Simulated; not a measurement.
**CdIn2Te4: checks on the settings of a gradient run**

Aim: follow the field gradients at the nuclei of CdIn2Te4 through further changes. The cell is a COD entry. Its positions were relaxed in an earlier run. Planned: a check of symmetry with dispersion; a check of n_extra_bands.

Program: an electronic-structure code. Level of theory: DFT, PBE, plane-wave PAW, default files, scalar-relativistic, as far as a step names no other. These are calculated values, not measurements.

**1. The starting structure**

It takes space group I-4 (No. 82, tetragonal). Conventional cell: a = 6.205 Å, b = 6.205 Å, c = 12.401 Å, α = 90.00°, β = 90.00°, γ = 90.00°. Around Cd (site symmetry -4) lie 4 Te at 2.83 Å. In (site symmetry -4) is surrounded by 4 Te at 2.81 Å. In (site symmetry -4) is surrounded by 4 Te at 2.82 Å. Te (site symmetry 1) is surrounded by 2 In at 2.81 to 2.82 Å and 1 Cd at 2.83 Å.

As a file:

```
CELL_PARAMETERS angstrom
-3.10250 3.10250 6.20050
3.10250 -3.10250 6.20050
3.10250 3.10250 -6.20050
ATOMIC_POSITIONS crystal
Cd 0.00000 0.00000 0.00000
In 0.50000 0.50000 0.00000
In 0.75000 0.25000 0.50000
Te 0.35970 0.42419 0.50258
Te 0.57581 0.07840 0.93551
Te 0.92160 0.85711 0.49742
Te 0.14289 0.64030 0.06449
```

The earlier run gave: gap on the mesh 0.83 eV, largest force 0.017 eV/Å, pressure 2.3 GPa.

The printed gradients, by site:

| site | atoms | first shell | V_zz (10²¹ V/m²) | η | C_Q (MHz) |
| --- | --- | --- | --- | --- | --- |
| Cd | 1 | 4 Te at 2.83 Å | -1.27 | 0.00 | – |
| In2 | 2 | 4 Te at 2.81 Å | -1.91 | 0.00 | -35.6 (¹¹⁵In) |
| In3 | 3 | 4 Te at 2.82 Å | 3.31 | 0.00 | 61.8 (¹¹⁵In) |
| Te | 4, 5, 6, 7 | 2 In at 2.81–2.82 Å, 1 Cd at 2.83 Å | -21.6 | 0.62 | – |

C_Q = eQV_zz/h, which is 24.18 MHz for Q = 1 b and V_zz = 10²¹ V/m²; η = (V_xx − V_yy)/V_zz. Quadrupole moments are those of Pyykkö's year-2017 table. A dash under C_Q marks elements without a common quadrupolar isotope.

**2. Settings changed: crystal.symmetry = detect: false, hamiltonian.dispersion = d3bj**

Input file input.yaml:

```yaml
crystal:
  lattice:
    - [-3.1025, 3.1025, 6.2005]
    - [3.1025, -3.1025, 6.2005]
    - [3.1025, 3.1025, -6.2005]
  atoms:
    - { symbol: Cd, position: [0.0, 0.0, 0.0] }
    - { symbol: In, position: [0.5, 0.5, 0.0] }
    - { symbol: In, position: [0.75, 0.25, 0.5] }
    - { symbol: Te, position: [0.3596983337, 0.4241852068, 0.5025840783] }
    - { symbol: Te, position: [0.5758147932, 0.0783988715, 0.9355131269] }
    - { symbol: Te, position: [0.9216011285, 0.8571142554, 0.4974159217] }
    - { symbol: Te, position: [0.1428857446, 0.6403016663, 0.0644868731] }
  symmetry: { detect: false }
kpoints:
  mp_grid: { grid: [6, 6, 6] }
scf:
  occupations: { method: fermi_dirac, width: 0.02 }
hamiltonian:
  xc: pbe
  pseudopotentials: { kind: paw }
  dispersion: d3bj
output:
  forces: true
  stress: true
  populations: true
  efg: { quadrupole_moments_barn: { In: 0.772 }, contact_densities: true }
  write_density: true
  write_potential: true
  elf: true
  volumetric_format: npy
```

The run is started by

```bash
> dft run input.yaml --threads 4 --pin off --max-ram 8192MiB --backend cpu --events-out ev --progress --plain --runs-dir out
```

Log:

```text
Warning: RAYON_NUM_THREADS=4 ignored (pool sized by the plan → 4); use --threads N
Cd, In, Te: output.efg is read without spin–orbit coupling, which moves field gradients at and beside such atoms by some per cent and up to a factor of two; PAW files take it under magnetization.noncollinear and magnetization.spin_orbit
Engine: dft, aarch64-unknown-linux-gnu
Pseudopotentials: kind: paw
Pseudopotential: Cd, paw, valence charge 20, recommended cutoff 420 eV (normal), Cd.paw
Pseudopotential: In, paw, valence charge 13, recommended cutoff 420 eV (normal), In.paw
Pseudopotential: Te, paw, valence charge 16, recommended cutoff 420 eV (normal), Te.paw
Functional definition: PBE
  parameter kappa = 0.804
  parameter beta = 0.06672455060314922
  exchange = pbe_x(kappa = kappa, mu = beta*pi^2/3)
  correlation = pbe_c(beta = beta)
Crystal: 7 atoms, lattice volume = 238.732 Å³
Basis set: ecut = 420 eV, 4725 PW (Γ), exchange–correlation on 108×108×108 points (8 copies of the dense FFT grid, shifted against one another)
Bands: 66, of which v1, the nominal top of the filled ones, is band 55 counted from 1 (54 counted from 0)
Symmetry: 1 space group operations
k-points: 112 of 216 (time reversal used)
Non-local potential: Cd, projectors of the file, l = 0: 3, l = 1: 2, l = 2: 2, l = 3: 1
Non-local potential: In, projectors of the file, l = 0: 2, l = 1: 2, l = 2: 2, l = 3: 2
Non-local potential: Te, projectors of the file, l = 0: 2, l = 1: 2, l = 2: 2, l = 3: 2
PAW form: soft (Blöchl's): semilocal exchange-correlation on the pseudo side does not see the compensation charge
PAW one-centre angular grid: Cd, 590 points (default); XC on 64 Gauss nodes
PAW one-centre angular grid: In, 590 points (default); XC on 64 Gauss nodes
PAW one-centre angular grid: Te, 590 points (default); XC on 64 Gauss nodes
Initial density: superposition of atomic densities (neutral atoms: chi_scale 0, normalization atom), corrected by the library's trained network
Initial wavefunctions: pseudopotential atomic-orbital guess
Functional: x = pbe(κ = 0.804, μ = 0.2195149727645171), c = pbe(β = 0.06672455060314922)
SCF iter   1: F=—  HF=-47374.994302 eV  |F-HF|=—  |Δ(HF+E_count)|=         —  Δρ=8.40e-4  dr2=3.16e-3  ethr=1.77e-3  ⟨swp⟩=6.9  Hψ=28175  notcnv=0  defer=24
preconditioner: auto → Resta (q_TF=auto, 2.398 Å⁻¹)  ε∞=3.4  [insulator: Δε(μ)=0.819 eV  Ē_g=12.219 eV  σ=0.020 eV  W_gap=1.00  n_scr=60 (ndim 8)  ℏωp=18.9 eV  f_vac=0.086  D(μ)=0.00/eV (n_scr^D=0)  ε∞_Penn≈3.4]
SCF iter   2: F=—  HF=-47374.995003 eV  |F-HF|=—  |Δ(HF+E_count)|=   7.01e-4  Δρ=4.53e-4  dr2=7.00e-4  ethr=2.87e-6  ⟨swp⟩=3.4  Hψ=16479  notcnv=0  defer=549
SCF iter   3: F=—  HF=-47374.995344 eV  |F-HF|=—  |Δ(HF+E_count)|=   3.41e-4  Δρ=1.44e-4  dr2=5.97e-5  ethr=6.36e-7  ⟨swp⟩=2.0  Hψ=9251  notcnv=0  defer=549
SCF iter   4: F=—  HF=-47374.995435 eV  |F-HF|=—  |Δ(HF+E_count)|=   9.13e-5  Δρ=5.57e-5  dr2=1.25e-5  ethr=5.43e-8  ⟨swp⟩=2.0  Hψ=10771  notcnv=0  defer=549
SCF iter   5: F=—  HF=-47374.995452 eV  |F-HF|=—  |Δ(HF+E_count)|=   1.62e-5  Δρ=2.54e-5  dr2=1.56e-6  ethr=1.14e-8  ⟨swp⟩=2.0  Hψ=9191  notcnv=0  defer=549
SCF iter   6: F=—  HF=-47374.995453 eV  |F-HF|=—  |Δ(HF+E_count)|=   1.09e-6  Δρ=8.79e-6  dr2=1.90e-7  ethr=1.42e-9  ⟨swp⟩=2.0  Hψ=12999  notcnv=0  defer=549
SCF iter   7: F=-47374.995453 eV  HF=-47374.995453 eV  |F-HF|=2.07e-8  |Δ(HF+E_count)|=   1.88e-7  Δρ=2.13e-6  dr2=1.87e-8  ethr=9.09e-11  ⟨swp⟩=15.5  Hψ=54203  notcnv=0
SCF 1 converged in 7 iterations: F = -47374.995453 eV  dr2 = 1.87e-8
SCF converged after 7 iterations
Free energy (F): -47374.995453 eV
Harris-Foulkes:  -47374.995453 eV  (|F-HF|=2.07e-8)
Internal energy: -47374.995453 eV  (E = F + TS)
E sigma→0 (E₀):  -47374.995453 eV
Fermi energy:    7.927426 eV
--- Per-component energies (eV) ---
  E_band       = -1728.386415
  E_kinetic    = 1712.999467
  E_local      = -12270.269667  (includes V_loc(G=0)·N_el)
  E_nonlocal   = -472.576792
  E_hartree    = 6403.073252
  E_xc         = -1104.031370
  E_vxc        = -836.118209  (∫ρ·V_xc dr)
  E_paw        = -31043.597975  (= ΣΔE_a)
  E_vpaw       = -2668.568860  (= ΣTr[D̂ρ^β])
  E_aug_tail   = -0.000620  (compensation charges beyond the density's cutoff)
  E_ewald      = -10598.119328
  E_disp       = -2.472420  (pairwise vdW)
  E_smearing   = -0.000000  (= −TS)
  E_closure    = -0.000000  (closes the sum)
  Σ components = -47374.995453   (vs F -47374.995453, Δ=0.00e0)
--- Forces (eV/Å), atoms counted from 1 ---
  atom   1  Cd    -0.00000012    -0.00000000    -0.00000008
  atom   2  In     0.00000014    -0.00000004    -0.00000009
  atom   3  In     0.00000006     0.00000010     0.00000017
  atom   4  Te     0.01335355    -0.00258971    -0.01526122
  atom   5  Te    -0.00258970    -0.01335365     0.01526127
  atom   6  Te    -0.01335359     0.00258959    -0.01526121
  atom   7  Te     0.00258967     0.01335356     0.01526123
  max |Σ_I F_I| component: 1.46e-7 eV/Å
--- Stress (GPa, compression-positive) ---
        0.507414       0.000000       0.000000
       -0.000000       0.507414       0.000000
        0.000000       0.000000       0.467405
  P = ⅓ Tr σ = 0.4941 GPa (4.941 kbar)
--- PAW observables at the nuclei: V_zz in 10²¹ V/m², potentials from the cell's mean, atoms counted from 1 ---
  atom   1  Cd V_zz =    -1.269780   η = 0.0000   by run symmetry: not_imposed
            electrostatic potential = -7704.883860 V   contact ρ = 1035923.759273 e/Å³
  atom   2  In V_zz =    -1.906986   η = 0.0000   by run symmetry: not_imposed   C_q = -35.5975 MHz
            electrostatic potential = -7936.470867 V   contact ρ = 1133015.799609 e/Å³
  atom   3  In V_zz =    +3.311854   η = 0.0000   by run symmetry: not_imposed   C_q = +61.8220 MHz
            electrostatic potential = -7936.399064 V   contact ρ = 1133016.583472 e/Å³
  atom   4  Te V_zz =   -21.631263   η = 0.6201   by run symmetry: not_imposed
            electrostatic potential = -8646.856785 V   contact ρ = 1468739.719133 e/Å³
  atom   5  Te V_zz =   -21.631263   η = 0.6201   by run symmetry: not_imposed
            electrostatic potential = -8646.856782 V   contact ρ = 1468739.719122 e/Å³
  atom   6  Te V_zz =   -21.631262   η = 0.6201   by run symmetry: not_imposed
            electrostatic potential = -8646.856780 V   contact ρ = 1468739.719114 e/Å³
  atom   7  Te V_zz =   -21.631263   η = 0.6201   by run symmetry: not_imposed
            electrostatic potential = -8646.856775 V   contact ρ = 1468739.719105 e/Å³
--- Band table (eV; the first three rows and the last of 112) ---
  k-point 0: bands = ["-94.7444", "-55.8073", "-55.8045", "-55.8045", "-28.8187", "-28.8182", "-28.8167", "-28.8167", "-28.8148", "-28.8145", "-28.8145", "-28.8142", "-28.7590", "-28.7582", "-28.7577", "-28.7577", "-28.7369", "-28.7359", "-28.7349", "-28.7349", "-28.7236", "-28.7227", "-28.7227", "-28.7227", "-7.0842", "-7.0508", "-7.0508", "-6.9681", "-6.9681", "-6.9662", "-6.9515", "-6.9498", "-6.8928", "-6.8901", "-4.1831", "-2.8563", "-2.8563", "-2.8430", "-0.6889", "-0.6568", "-0.5947", "-0.5847", "-0.5847", "1.7445", "2.5626", "3.5907", "4.2293", "4.8048", "4.8048", "5.0288", "5.4723", "5.4723", "7.2584", "7.5065", "7.5065", "8.3333", "8.9390", "9.7576", "11.1760", "11.3151", "11.3151", "11.5904", "12.1732", "12.1732", "13.3260", "13.3260"]
  k-point 1: bands = ["-94.7444", "-55.8073", "-55.8045", "-55.8045", "-28.8185", "-28.8181", "-28.8168", "-28.8168", "-28.8148", "-28.8145", "-28.8144", "-28.8143", "-28.7590", "-28.7582", "-28.7577", "-28.7577", "-28.7368", "-28.7358", "-28.7350", "-28.7349", "-28.7235", "-28.7228", "-28.7227", "-28.7226", "-7.0880", "-7.0489", "-7.0463", "-6.9764", "-6.9718", "-6.9628", "-6.9503", "-6.9486", "-6.8927", "-6.8897", "-4.0485", "-2.9627", "-2.9347", "-2.8370", "-0.6842", "-0.6556", "-0.6307", "-0.5972", "-0.5865", "1.8244", "2.5407", "3.5151", "4.3827", "4.5367", "4.8824", "5.3593", "5.6027", "5.7946", "6.2223", "7.0100", "7.4369", "9.1597", "9.3919", "10.3261", "10.7824", "11.2016", "11.4612", "11.7001", "11.9546", "12.1907", "12.8740", "13.5014"]
  k-point 2: bands = ["-94.7444", "-55.8073", "-55.8045", "-55.8045", "-28.8181", "-28.8180", "-28.8171", "-28.8170", "-28.8148", "-28.8146", "-28.8145", "-28.8143", "-28.7588", "-28.7582", "-28.7578", "-28.7577", "-28.7368", "-28.7356", "-28.7351", "-28.7350", "-28.7234", "-28.7229", "-28.7228", "-28.7226", "-7.0954", "-7.0447", "-7.0345", "-6.9909", "-6.9783", "-6.9614", "-6.9484", "-6.9464", "-6.8926", "-6.8887", "-3.6964", "-3.1380", "-3.0829", "-2.9205", "-0.6827", "-0.6732", "-0.6496", "-0.6150", "-0.5944", "1.8815", "2.2762", "3.3211", "4.2332", "4.7250", "5.3932", "5.6903", "5.7413", "5.9895", "6.2685", "6.7203", "7.1913", "9.1708", "9.4793", "10.3083", "10.9430", "11.4517", "11.5781", "11.8836", "12.0265", "12.4664", "12.9863", "13.1149"]
  k-point 111: bands = ["-94.7444", "-55.8073", "-55.8045", "-55.8045", "-28.8186", "-28.8184", "-28.8167", "-28.8167", "-28.8148", "-28.8145", "-28.8145", "-28.8142", "-28.7590", "-28.7582", "-28.7577", "-28.7577", "-28.7371", "-28.7357", "-28.7349", "-28.7349", "-28.7237", "-28.7227", "-28.7227", "-28.7225", "-7.0734", "-7.0583", "-7.0583", "-6.9833", "-6.9589", "-6.9589", "-6.9544", "-6.9470", "-6.8913", "-6.8903", "-3.7372", "-3.4427", "-2.8659", "-2.8659", "-0.7173", "-0.6875", "-0.6578", "-0.6134", "-0.6134", "2.1626", "2.2325", "4.1420", "5.0348", "5.2121", "5.2121", "5.4815", "5.5645", "6.1079", "6.1079", "6.4493", "6.4493", "8.6761", "8.7416", "9.6163", "9.6163", "10.0132", "10.3613", "11.0168", "12.0570", "13.4239", "13.4239", "13.5203"]
--- Löwdin populations: 7 sites ---
  site symbol       q [e]
     0     Cd     18.8736
     1     In     12.9530
     2     In     12.9426
     3     Te     16.2118
     4     Te     16.2118
     5     Te     16.2118
     6     Te     16.2118
  spilling = 0.003489 (of n_electrons = 110.000000)
```

Run time: 64 s. Hardware: 4 threads of an Arm CPU, shared host; peak memory 1.6 GiB.

State: gap on the mesh 0.83 eV, largest force 0.020 eV/Å, pressure 0.5 GPa.

Beside the values of step 1 (V_zz in 10²¹ V/m²):

```csv
site,atoms,"V_zz, PBE relaxed","V_zz, new settings","η, PBE relaxed","η, new settings"
Cd,1,-1.27,-1.27,0.00,0.00
In2,2,-1.91,-1.91,0.00,0.00
In3,3,3.31,3.31,0.00,0.00
Te,"4, 5, 6, …",-21.6,-21.6,0.62,0.62
```

The sizes of the gradients above 0.15 moved by less than 0.1 % at any site. An added dispersion term adds to energy, forces and stress but leaves the density alone.

Axes a, b and c in the maps are those of this run's conventional cell (a, b, c = 6.205, 6.205, 12.401 Å).

Density in a lattice plane of the grid's cell (edges 6.21 and 12.40 Å, at 0.000 of the third edge), which holds Cd and In.

Values in e/Å³, 12 rows by 6 columns:
```
 0.51  0.14  0.05  0.03  0.05  0.14
 0.04  0.07  0.14  0.45  0.14  0.07
 0.02  0.04  0.44 12.50  0.44  0.04
 0.04  0.07  0.15  0.45  0.15  0.07
 0.43  0.15  0.05  0.03  0.05  0.15
13.06  0.44  0.03  0.01  0.03  0.44
 0.43  0.20  0.12  0.05  0.12  0.20
 0.04  0.13  0.18  0.07  0.18  0.13
 0.02  0.05  0.07  0.03  0.07  0.05
 0.04  0.11  0.17  0.07  0.17  0.11
 0.51  0.18  0.12  0.05  0.12  0.18
26.56  0.53  0.03  0.01  0.03  0.53
```
Columns run along the first of these edges and rows up along the second, over one cell in 6 and 12 even steps from the bottom left corner. Atoms in the plane (fractional): Cd at (0.00, 0.00), In at (0.00, 0.50), In at (0.50, 0.75).

ELF in the same plane.

Ten even steps from ' ' (0.00) to '@' (0.92):
```
++--......      ......--
....::--::......::--::..
....--==--::::::--==--..
    ..::::::..::::::..  
      ::::      ::::    
    ..--::::..::::--..  
....--==--::::::--==--..
::::----::......::----::
..::::::..      ..::::::
    ::::          ::::  
..::::--::..  ..::--::::
::::++****--  --****++::
..::**####==..==####**::
  ..==++++::  ::++++==..
      ....      ....    
    --====::  ::====--  
..::**####==..==####**::
..::==****--  --****==::
++--..----..  ..----..--
@@**::..          ..::**
```
Columns run along the first of these edges and rows up along the second, over one cell in 12 and 20 even steps from the bottom left corner. Atoms in the plane (fractional): Cd at (0.00, 0.00), In at (0.00, 0.50), In at (0.50, 0.75).

Both are smooth fields of the valence electrons: close to the nuclei they are not physical.

The highest ELF values outside the cores: 0.76 beside Te, off the lines to its neighbours, 1.3 Å from Te; 0.69 on the Te–In line, 1.3 Å from Te; 0.67 on the Te–Cd line, 1.2 Å from Te.

(Continued in part 2 of 2.)
